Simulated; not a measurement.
BaFeO3:

```
CELL_PARAMETERS angstrom
4.02000 0.00000 0.00000
0.00000 4.02000 0.00000
0.00000 0.00000 4.02000
ATOMIC_POSITIONS crystal
Ba 0.00000 0.00000 0.00000
Fe 0.50000 0.50000 0.50000
O 0.50000 0.00000 0.50000
O 0.00000 0.50000 0.50000
O 0.50000 0.50000 0.00000
```

```yaml
Program: an electronic-structure code
Task: relaxation of cell and atoms
Functional: BLYP
Dispersion: D3(BJ)
Potentials_or_basis: built-in PAW
Cutoff: "420 eV (not typed: the program's choice for these potentials)"
k_mesh: 7 × 7 × 7
Occupations: fermi-dirac, width 0.05 eV
Spin: collinear spin, ferromagnetic start
Starting_moments: "[0.0, 3.0, 0.0, 0.0, 0.0] μB"
```

At the start: volume 12.99 Å³/atom.

How do energy, volume and symmetry change on relaxing?

It ends after 7 steps and the volume is 12.39 Å³/atom (-4.6 %); space group Pm-3m (No. 221, to 0.05 Å); moment 3.79 μB per cell.

The path:
| step | energy change (eV) | largest force (eV/Å) | volume (Å³) |
| --- | --- | --- | --- |
| 1 | 0.0000 | 0.0000 | 64.96 |
| 2 | -0.0667 | 0.0000 | 62.44 |
| 3 | -0.0693 | 0.0000 | 62.05 |
| 4 | -0.0692 | 0.0000 | 62.07 |
| 5 | -0.0601 | 0.0000 | 62.07 |
| 6 | -0.0606 | 0.0000 | 61.97 |
| 7 | -0.0603 | 0.0000 | 61.97 |

Final structure:
```
Ba Fe O
1.0
     3.95716    0.00000    0.00000
     0.00000    3.95716    0.00000
     0.00000    0.00000    3.95716
Ba Fe O
1 1 3
Direct
  0.00000 0.00000 0.00000
  0.50000 0.50000 0.50000
  0.50000 0.00000 0.50000
  0.00000 0.50000 0.50000
  0.50000 0.50000 0.00000
```

Caveat: the plane-wave basis is chosen anew once the cell has moved, so the energies of steps on either side of that aren't comparable; the pressure holds a Pulay correction of +0.7 GPa for the finite cutoff; a cell with one magnetic atom can't hold antiferromagnetic order, which such compounds often take; the PAW data sets come from PBE, with cores solved anew for the run's functional, which leaves a small shift of forces and pressure.

The BLYP+D3(BJ) cell relaxation behind this (5 atoms in its input) needed 6.7 s on 2 threads of AMD EPYC 9R45 (Zen 5), with a peak memory of 0.48 GiB. Launch command: `dft run input.yaml --threads 2 --pin off --max-ram 5632MiB --backend cpu --events-out ev --progress --plain --runs-dir out`. The host was shared with other jobs. The program was a development build.
